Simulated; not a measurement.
CoSi2: equation of state with r2SCAN

Crystal: CoSi2.

```
CELL_PARAMETERS angstrom
0.00000 2.67800 2.67800
2.67800 0.00000 2.67800
2.67800 2.67800 0.00000
ATOMIC_POSITIONS crystal
Co 0.00000 0.00000 0.00000
Si 0.75000 0.75000 0.75000
Si 0.25000 0.25000 0.25000
```

```yaml
Program: an electronic-structure code
Task: equation of state
Functional: r2SCAN
Potentials_or_basis: all-electron LAPW, scalar-relativistic
Basis_error_allowed: 0.002 eV/atom
k_mesh: 9 × 9 × 9
Occupations: fermi-dirac, width 0.05 eV
Spin: collinear spin, ferromagnetic start
Starting_moments: "[2.0, 0.0, 0.0] μB"
```

```json
{"Equilibrium volume": "12.52 Å³/atom", "Bulk modulus": "196 GPa", "Pressure derivative of the bulk modulus": "4.5"}
```

Energy against volume, from the lowest point:
| volume (Å³/atom) | energy (meV/atom) |
| --- | --- |
| 12.036 | 12.21 |
| 12.292 | 2.56 |
| 12.548 | 0.00 |
| 12.804 | 3.79 |
| 13.060 | 13.24 |
| 13.316 | 27.76 |
| 13.572 | 46.79 |

All runs of the series together: 2.1 min on 4 threads of AMD EPYC 7R43 64-Core Processor (Zen 3) (shared host).

Caveat: the starting moments weren't kept.
